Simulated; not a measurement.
The system is Yb.

```xyz
1
Lattice="0.0000 2.7431 2.7431 2.7431 0.0000 2.7431 2.7431 2.7431 0.0000" Properties=species:S:1:pos:R:3 pbc="T T T"
Yb    0.0000    0.0000    0.0000
```

- Program: an electronic-structure code
- Task: relaxation of cell and atoms
- Functional: LDA
- Potentials or basis: all-electron LAPW, scalar-relativistic
- Basis error allowed: 0.001 eV/atom
- k mesh: 6 × 6 × 6
- Occupations: fermi-dirac, width 0.05 eV
- Spin: collinear spin, ferromagnetic start
- Starting moments: [1.0] μB

At the start: volume 41.28 Å³/atom.

Question: How do energy, volume and symmetry change on relaxing?

Answer: Over 6 steps the energy falls by 195.2 meV/atom and the volume is 30.00 Å³/atom (-27.3 %); space group Fm-3m (No. 225, to 0.05 Å); moment 0.00 μB per cell.

Step by step:
```
step  energy change (eV)  largest force (eV/Å)  volume (Å³)
   1              0.0000                0.0000        41.28
   2             -0.1082                0.0000        36.90
   3             -0.1894                0.0000        31.57
   4             -0.1946                0.0000        29.46
   5             -0.1952                0.0000        30.00
   6             -0.1952                0.0000        30.00
```

Final structure:
```
Yb
1.0
     0.00000    2.46611    2.46611
     2.46611    0.00000    2.46611
     2.46611    2.46611    0.00000
Yb
1
Direct
  0.00000 0.00000 0.00000
```

Caveat: the k mesh is thin for a metal, which can move the energy by tens of meV per atom; an open f shell can end in a state above the lowest; the volume moved by over 15 %; the starting moments weren't kept.

Run time: the LDA cell relaxation behind this needed 20 s of wall time on 2 threads of Arm Neoverse V1, with a peak memory of 0.32 GiB. Command: `dft run input.yaml --threads 2 --pin off --max-ram 6144MiB --backend cpu --events-out ev --progress --plain --runs-dir out`. The host was shared, so the time is rough. The program was a development build.
